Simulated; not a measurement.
**InHg: one input, then a changed one**

Structure from Materials Project entry mp-20132 (possibly hypothetical), not relaxed further. The listed cell was then made from it by scaling, straining or moving an atom.

First run: DFT, r2SCAN, all-electron LAPW, scalar-relativistic.

Command: `dft run input.yaml --threads 1 --pin off --max-ram 2048MiB --backend cpu --events-out ev --progress --plain --runs-dir out` The run took about 110 s on 1 thread of a shared machine.

```yaml
crystal:
  lattice:
    - [1.8257935253, 1.0541223833, 4.4425969512]
    - [-1.8257935253, 1.0541223833, 4.4425969512]
    - [0.0, -2.1082447666, 4.4425969512]
  atoms:
    - { symbol: In, position: [0.5037515595, 0.5037515595, 0.5037515595] }
    - { symbol: Hg, position: [0.0, 0.0, 0.0] }
kpoints:
  mp_grid: { grid: [12, 12, 12] }
scf:
  occupations: { method: fermi_dirac, width: 0.05 }
hamiltonian:
  xc: r2scan
  pseudopotentials: { kind: all_electron, lapw: { basis_error: 0.001 } }
output:
  forces: true
  stress: true
  eigenvalues: true
```

Result: converged; pressure 0.03 GPa; largest force 0.193 eV/Å; 8 SCF iterations.

Spin–orbit coupling is left out, though it moves levels of the heavy atoms by tenths of an eV or more.

The input is then changed:

```diff
@@ -11,10 +11,14 @@
 scf:
   occupations: { method: fermi_dirac, width: 0.05 }
+  n_extra_bands: 32
 hamiltonian:
   xc: r2scan
   pseudopotentials: { kind: all_electron, lapw: { basis_error: 0.001 } }
+  dispersion: d3bj
 output:
   forces: true
   stress: true
   eigenvalues: true
+basis:
+  xc_grid: 3
```

Task: What does the second run give?

Result: It converged; pressure -1.11 GPa; largest force 0.193 eV/Å; 8 SCF iterations.

The results part of its log:

```
SCF 1 converged in 8 iterations: F = -693961.381116 eV  dr2 = 1.27e-8
SCF converged after 8 iterations
Free energy (F): -693961.381116 eV
Harris-Foulkes:  -693961.381116 eV  (|F-HF|=1.73e-8)
Internal energy: -693961.373312 eV  (E = F + TS)
E sigma→0 (E₀):  -693961.377214 eV
Entropy (-TS):   -0.007804 eV (-3.902 meV/atom)
Fermi energy:    15.142901 eV
--- Per-component energies (eV) ---
  E_band       = -2061.387800
  E_kinetic    = 778707.672823
  E_xc         = -14576.169045
  E_electrostatic = -1458092.521139  (all electrons and nuclei)
  E_disp       = -0.355952  (pairwise vdW)
  E_smearing   = -0.007804  (= −TS)
  E_closure    = 0.000000  (closes the sum)
  Σ components = -693961.381116   (vs F -693961.381116, Δ=0.00e0)
  Basis errors (estimates in eV, not in F): energy 4.3e-4 per atom: plane waves 3.8e-4 (1.9e-4 summed), levels above the bands 0.0e0, relativity 8.4e-7, radial functions 4.5e-5, core shells 6.9e-7; eigenvalues (radial functions only) 6.3e-5; not estimated: angular momenta, meshes, grids; target (lapw.basis_error) 1.0e-3; muffin-tin radii In 1.501 Å, Hg 1.525 Å
--- Forces (eV/Å), atoms counted from 1 ---
  atom   1  In     0.00000000    -0.00000000    -0.19267629
  atom   2  Hg     0.00000000     0.00000000     0.19265921
  max |Σ_I F_I| component: 1.71e-5 eV/Å
--- Stress (GPa, compression-positive) ---
       -0.858483       0.000000       0.000000
        0.000000      -0.858483      -0.000000
        0.000000      -0.000000      -1.621572
  P = ⅓ Tr σ = -1.1128 GPa (-11.128 kbar)
--- Band table (eV; the first three rows and the last of 189) ---
  k-point 0: bands = ["-103.7553", "-102.5529", "-79.2218", "-79.2214", "-79.2189", "-79.2189", "-79.2130", "-79.2130", "-79.2102", "-61.2670", "-61.2670", "-61.2481", "-50.3914", "-50.3553", "-50.3553", "-0.1968", "-0.1880", "-0.1880", "-0.1095", "-0.1095", "5.4010", "7.3248", "7.5854", "7.5854", "7.7861", "7.7861", "14.1443", "15.6010", "21.4968", "21.4968", "25.1801", "25.6422", "25.6422", "25.6827", "26.5541", "27.2432", "27.2432", "30.2243", "30.2243", "30.6154", "34.7995", "34.7995", "37.1870", "37.6004", "40.1774", "40.2535", "40.2535", "40.4842", "40.4842", "44.6581", "45.4301", "46.9314", "47.7122", "47.7122", "49.3309", "50.1176", "50.8295", "50.8295", "51.4774", "51.4774"]
  k-point 1: bands = ["-103.7553", "-102.5529", "-79.2218", "-79.2214", "-79.2189", "-79.2189", "-79.2130", "-79.2130", "-79.2102", "-61.2671", "-61.2670", "-61.2481", "-50.3914", "-50.3556", "-50.3554", "-0.1937", "-0.1857", "-0.1781", "-0.1139", "-0.1091", "5.5218", "7.3538", "7.5692", "7.6145", "7.7428", "7.7713", "14.1542", "15.8045", "20.5954", "21.3580", "24.6104", "24.7711", "25.1859", "25.3838", "27.1268", "27.5727", "28.5385", "30.7360", "30.7540", "31.5819", "34.0164", "34.9369", "36.8734", "37.3963", "39.8432", "40.3019", "40.6166", "40.6988", "41.6871", "44.8215", "45.2314", "45.5044", "47.5931", "48.3457", "49.3483", "50.2313", "50.4534", "50.6251", "51.0626", "51.2569"]
  k-point 2: bands = ["-103.7553", "-102.5528", "-79.2218", "-79.2214", "-79.2189", "-79.2189", "-79.2130", "-79.2130", "-79.2102", "-61.2674", "-61.2671", "-61.2480", "-50.3913", "-50.3564", "-50.3556", "-0.2011", "-0.1640", "-0.1522", "-0.1258", "-0.1065", "5.8750", "7.3962", "7.5622", "7.6435", "7.6886", "7.7378", "14.1666", "16.3479", "18.8728", "21.0378", "23.0038", "23.9487", "24.2121", "24.9206", "28.2203", "28.4603", "30.9800", "31.5550", "31.8835", "32.4843", "33.6633", "35.3230", "36.7568", "37.5095", "39.2500", "40.1858", "40.7408", "41.6336", "43.2679", "43.6683", "44.5654", "45.9330", "46.8505", "48.0053", "48.1748", "49.1206", "50.2926", "50.5140", "51.1489", "51.6503"]
  k-point 188: bands = ["-103.7553", "-102.5529", "-79.2218", "-79.2214", "-79.2189", "-79.2189", "-79.2130", "-79.2130", "-79.2102", "-61.2670", "-61.2670", "-61.2481", "-50.3915", "-50.3553", "-50.3553", "-0.1744", "-0.1744", "-0.1718", "-0.0883", "-0.0883", "7.1598", "7.5052", "7.5052", "7.5999", "7.7342", "7.7342", "8.1238", "22.6951", "22.6951", "23.5088", "23.5088", "24.4245", "24.6550", "25.9826", "26.9268", "29.1046", "29.1046", "29.6233", "29.8399", "31.0720", "31.0720", "33.9069", "33.9069", "35.5093", "35.5093", "36.3961", "36.6870", "45.6090", "45.6090", "46.3347", "46.3347", "46.5646", "47.3510", "51.6302", "52.2417", "52.5016", "52.5016", "52.6538", "52.7934", "53.3116"]
```
